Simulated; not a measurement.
The cell is a 5-atom cell of PbF4 started from a crystallographic database; cell and atoms were relaxed with r2SCAN+rVV10. Space group I4/mmm (No. 139), tetragonal; a = 4.276 Å, c = 7.719 Å in the conventional setting, 14.11 Å³ an atom. Pb is surrounded by 6 F at 1.97–2.14 Å; F is surrounded by 1 Pb at 1.97 Å; F is surrounded by 2 Pb at 2.14 Å.

```
Pb F
1.0
    -2.13804    2.13804    3.85963
     2.13804   -2.13804    3.85963
     2.13804    2.13804   -3.85963
Pb F
1 4
Cartesian
  0.0000 0.0000 0.0000
  0.0000 0.0000 1.9720
  0.0000 0.0000 5.7472
  0.0000 2.1380 0.0000
  2.1380 0.0000 0.0000
```

5 runs of a PAW code on this cell differ in the functional (and in the settings that go with it). Levels are in eV from each run's valence top; v1 is the last filled band, c1 the first empty one.

Run A, mean stress +6.6 GPa (compression positive):
```
point     v5     v3     v1    c1     c2     c3
    Γ  -0.88  -0.67  -0.17  2.15  11.54  12.28
    X  -0.62  -0.19   0.00  5.61   8.81   9.26
    P  -0.52  -0.41  -0.11  5.62   9.04   9.04
```

Run B, mean stress -5.3 GPa (compression positive):
```
point     v5     v3     v1     c1     c2     c3
    Γ  -2.43  -1.53  -1.50  12.68  22.61  24.54
    X  -1.68  -1.40   0.00  17.61  20.19  20.70
    P  -2.09  -1.53  -0.10  17.65  20.46  20.46
```

Run C, mean stress +0.6 GPa (compression positive):
```
point     v5     v3     v1    c1     c2     c3
    Γ  -1.20  -0.80  -0.43  3.84  13.58  14.59
    X  -0.94  -0.45   0.00  7.74  10.83  11.30
    P  -0.82  -0.39  -0.16  7.76  11.07  11.07
```

Run D, mean stress +0.5 GPa (compression positive):
```
point     v5     v3     v1    c1     c2     c3
    Γ  -1.21  -0.80  -0.43  4.59  14.36  15.37
    X  -0.95  -0.45   0.00  8.54  11.60  12.07
    P  -0.84  -0.40  -0.16  8.56  11.84  11.84
```

Run E, mean stress -1.3 GPa (compression positive):
```
point     v5     v3     v1    c1     c2     c3
    Γ  -1.36  -0.89  -0.57  5.33  15.19  16.28
    X  -1.02  -0.60   0.00  9.42  12.43  12.91
    P  -0.99  -0.54  -0.15  9.44  12.68  12.68
```

Task: Match the runs to PBE, HSE06, DDH-PBE0, PBE0, Hartree-Fock.

Result: A is PBE, B is Hartree-Fock, C is HSE06, D is PBE0, E is DDH-PBE0. In order of the gap: PBE 2.15, HSE06 3.84, PBE0 4.59, DDH-PBE0 5.33, Hartree-Fock 12.68 eV.

The values are computed, spin-unpolarised, and not measurements.

Spin-orbit coupling is left out; in compounds of Pb, Bi, Tl or Hg it can lower a gap by up to about 1 eV, split its edges or invert the bands.

The program warns that its thresholds are loose for a hybrid's stress.

Cost: 8 timed runs behind this (inputs of 5 atoms) took 4 to 76 s of wall time each (median 49 s), on 2 threads of AMD EPYC 7R13 (Zen 3), plus one NVIDIA H100 GPU for 5 of the runs. Among them: PBE band structure, 4 s on 2 threads; PBE0 single point, 44 s on one NVIDIA H100 GPU, with 2 threads; r2SCAN+rVV10 relaxation, 67 s on 2 threads; HSE06 single point, 76 s on one NVIDIA H100 GPU, with 2 threads. The times give a sense of scale, and aren't a controlled comparison. The hosts were shared with other jobs. The program was a development build.
